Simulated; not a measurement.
**GaN (F-43m), generalised stacking fault**

Theory: DFT r2SCAN, scalar-relativistic, plane waves, PAW. Cutoff 500 eV, Γ-centred 10×10×2 k-points, Gaussian smearing of 0.05 eV. No spin polarisation. Energies are free energies at this smearing, counted from the undisturbed cell; pressure is positive in compression.

Zero of the scan (as given, not relaxed at this level; it stands at -1.2 GPa; this zinc-blende form isn't the usual structure):

```xyz
12
Lattice="2.2535 -2.2535 0.0000 2.2535 0.0000 -2.2535 9.0140 9.0140 9.0140" Properties=species:S:1:pos:R:3 pbc="T T T"
Ga    3.5677   -0.9393   -0.9393
Ga    8.0747    8.0747    8.0747
Ga    3.5677    1.3142    1.3142
Ga    8.0747    3.5677    3.5677
Ga    3.5677    3.5677    3.5677
Ga    8.0747    5.8212    5.8212
N     6.9480    2.4410    2.4410
N     2.4410    2.4410    2.4410
N     6.9480    4.6945    4.6945
N    11.4550    6.9480    6.9480
N     6.9480    6.9480    6.9480
N     2.4410    0.1875    0.1875
```

The cut lies on the cell's a–b face, a (1 -1 1) plane (indices in the standard cell, whose axes needn't be the Cartesian ones shown) of area 8.80 Å², between layers 1.95 Å apart. Vector c is tilted by f times 1·a + 0·b (length 3.187 Å) with the atoms' Cartesian places fixed: one unrelaxed fault a cell.

```csv
f,γ (mJ/m²),"shear traction, the slope of γ along the slip (GPa)",gap on the mesh (eV)
0.0000,0,0.0,2.13
0.1000,?,?,2.04
0.2000,708,21.7,1.90
0.3000,1500,26.4,1.73
0.4000,2261,19.0,1.58
0.5000,2583,0.0,1.52
```

By symmetry 0.6000 repeats 0.4000, 0.8000 repeats 0.2000, 0.7000 repeats 0.3000, 0.9000 repeats 0.1000 in energy, with the opposite slope along the path.

Task: Give the withheld values.

Result: γ (mJ/m²) at f = 0.1000: 177; shear traction, the slope of γ along the slip (GPa) at f = 0.1000: 11.2.

Cost: 6 runs of about 17 core-minutes in all, on Arm Neoverse V1 (shared hosts).